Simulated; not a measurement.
## AlPO4 (P3_121): the band gap by level of theory

All numbers come from an electronic-structure code. No spin polarisation and no zero-point or thermal motion.

AlPO4 (P3_121) from a database of computed structures, relaxed with r2SCAN. It is trigonal, P3_121 (No. 152); a = 4.948 Å, c = 10.967 Å in the conventional setting, 12.92 Å³ an atom. Around Al lie 4 O at 1.74 Å; around P lie 4 O at 1.53 Å; around O lie 1 P at 1.53 Å and 1 Al at 1.74 Å.

```cif
data_structure
_symmetry_space_group_name_H-M 'P 1'
_symmetry_Int_Tables_number 1
_cell_length_a 4.9480
_cell_length_b 4.9480
_cell_length_c 10.9665
_cell_angle_alpha 90.000
_cell_angle_beta 90.000
_cell_angle_gamma 120.000
_cell_volume 232.52
loop_
_atom_site_label
_atom_site_type_symbol
_atom_site_fract_x
_atom_site_fract_y
_atom_site_fract_z
_atom_site_occupancy
Al1 Al 0.46548 0.00000 0.33333 1
Al2 Al 0.00000 0.46548 0.66667 1
Al3 Al 0.53452 0.53452 0.00000 1
P1 P 0.46543 0.00000 0.83333 1
P2 P 0.00000 0.46543 0.16667 1
P3 P 0.53457 0.53457 0.50000 1
O1 O 0.25936 0.41419 0.11695 1
O2 O 0.58581 0.84518 0.45029 1
O3 O 0.15482 0.74064 0.78362 1
O4 O 0.84518 0.58581 0.54971 1
O5 O 0.74064 0.15482 0.21638 1
O6 O 0.41419 0.25936 0.88305 1
O7 O 0.41598 0.29390 0.39699 1
O8 O 0.70610 0.12208 0.73033 1
O9 O 0.87792 0.58402 0.06366 1
O10 O 0.12208 0.70610 0.26967 1
O11 O 0.58402 0.87792 0.93634 1
O12 O 0.29390 0.41598 0.60301 1
```

Relaxed lattice by functional, symmetry kept:

| functional | k mesh | a (Å) | c (Å) | volume (Å³/atom) |
| --- | --- | --- | --- | --- |
| PBE | 6×6×2 | 5.054 | 11.163 | 13.72 |
| r2SCAN | 6×6×2 | 4.948 | 10.967 | 12.92 |

Band edges at fixed r2SCAN geometry:
```json
{"level": "PBE", "k mesh": "6×6×2", "gap (eV)": "5.88", "kind": "indirect", "edges": "K → Γ", "least direct gap (eV)": "5.96"}
{"level": "r2SCAN", "k mesh": "6×6×2", "gap (eV)": "6.53", "kind": "indirect", "edges": "K → Γ", "least direct gap (eV)": "6.61"}
{"level": "HSE06", "k mesh": "6×6×2", "gap (eV)": "7.72", "kind": "indirect", "edges": "K → Γ", "least direct gap (eV)": "7.80"}
{"level": "PBE0", "k mesh": "6×6×2", "gap (eV)": "8.48", "kind": "indirect", "edges": "K → Γ", "least direct gap (eV)": "8.57"}
```
PBE: smearing of 0.02 eV; the others have fixed occupations.
Wave cutoffs: 420 eV, 500 eV (r2SCAN).

With HSE06 the valence top lies at K and the conduction bottom at Γ, 7.72 eV higher; the smallest vertical gap, at Γ, is 7.80 eV.

r2SCAN covers 35 % of the step from PBE to HSE06. Among these functionals the gap stays indirect.

r2SCAN (ground state on 6×6×2): The electronic dielectric tensor ε∞ is 2.31 along x and y, 2.34 along z. Born charges, averaged over directions: Al +2.90, P +3.57, O -1.62 e. The program notes that the ground state's band table doesn't vouch for all the bands that the response reads.

The meshes of the hybrids are coarse, so their gaps aren't converged to the digits shown.

Timing: 7 timed runs behind this (inputs of 18 atoms) needed 5.8 s to 1.9 min of wall time each (median 21 s), on one NVIDIA H100 GPU, with 2 threads of AMD EPYC 7R13 (Zen 3). For example: PBE band structure, 5.8 s; r2SCAN single point, 7.9 s; r2SCAN relaxation, 19 s; PBE relaxation, 21 s; HSE06 single point, 1.8 min; PBE0 single point, 1.9 min. This isn't a like-for-like benchmark. The hosts were shared, so the times are rough. The program was a development build.
